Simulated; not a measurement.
Theory: DFT r2SCAN, scalar-relativistic, plane waves, PAW. Settings: cutoff 500 eV, Γ-centred meshes no coarser than 0.19 Å⁻¹ for metals and 0.3 Å⁻¹ for insulators (2π included), Gaussian smearing.

Temperature and zero-point effects are left out. Larger cells and other orderings weren't all tried, so the list isn't exhaustive. For metals, differences of a few meV/atom aren't resolved. No run is spin-polarised.

Which of these relaxed structures of CdS₂ is the lowest in energy?
A.

```cif
data_structure
_symmetry_space_group_name_H-M 'Fm-3m'
_symmetry_Int_Tables_number 225
_cell_length_a 6.3591
_cell_length_b 6.3591
_cell_length_c 6.3591
_cell_angle_alpha 90.000
_cell_angle_beta 90.000
_cell_angle_gamma 90.000
_cell_volume 257.15
loop_
_atom_site_label
_atom_site_type_symbol
_atom_site_symmetry_multiplicity
_atom_site_Wyckoff_symbol
_atom_site_fract_x
_atom_site_fract_y
_atom_site_fract_z
_atom_site_occupancy
Cd1 Cd 4 a 0.00000 0.00000 0.00000 1
S1 S 8 c 0.25000 0.75000 0.75000 1
```

B.

```cif
data_structure
_symmetry_space_group_name_H-M 'P6/mmm'
_symmetry_Int_Tables_number 191
_cell_length_a 4.3757
_cell_length_b 4.3757
_cell_length_c 3.5310
_cell_angle_alpha 90.000
_cell_angle_beta 90.000
_cell_angle_gamma 120.000
_cell_volume 58.55
loop_
_atom_site_label
_atom_site_type_symbol
_atom_site_symmetry_multiplicity
_atom_site_Wyckoff_symbol
_atom_site_fract_x
_atom_site_fract_y
_atom_site_fract_z
_atom_site_occupancy
Cd1 Cd 1 a 0.00000 0.00000 0.00000 1
S1 S 2 d 0.33333 0.66667 0.50000 1
```

C.

```cif
data_structure
_symmetry_space_group_name_H-M 'Pa-3'
_symmetry_Int_Tables_number 205
_cell_length_a 6.3466
_cell_length_b 6.3466
_cell_length_c 6.3466
_cell_angle_alpha 90.000
_cell_angle_beta 90.000
_cell_angle_gamma 90.000
_cell_volume 255.64
loop_
_atom_site_label
_atom_site_type_symbol
_atom_site_symmetry_multiplicity
_atom_site_Wyckoff_symbol
_atom_site_fract_x
_atom_site_fract_y
_atom_site_fract_z
_atom_site_occupancy
Cd1 Cd 4 a 0.50000 0.50000 0.00000 1
S1 S 8 c 0.09466 0.90534 0.40534 1
```

C. The Pa-3 (No. 205) one; the nearest of the others lies 675 meV/atom higher.

Run times: 6 of the runs behind this (r2SCAN cell relaxation; inputs of 2 to 32 atoms) took 15 s to 7.3 min of wall time each (median 59 s), on 1 to 2 threads of AMD EPYC 9B45 (Zen 5) or Arm Neoverse V1 (where recorded). Some hosts were shared, so the times are rough. The program was a development build.
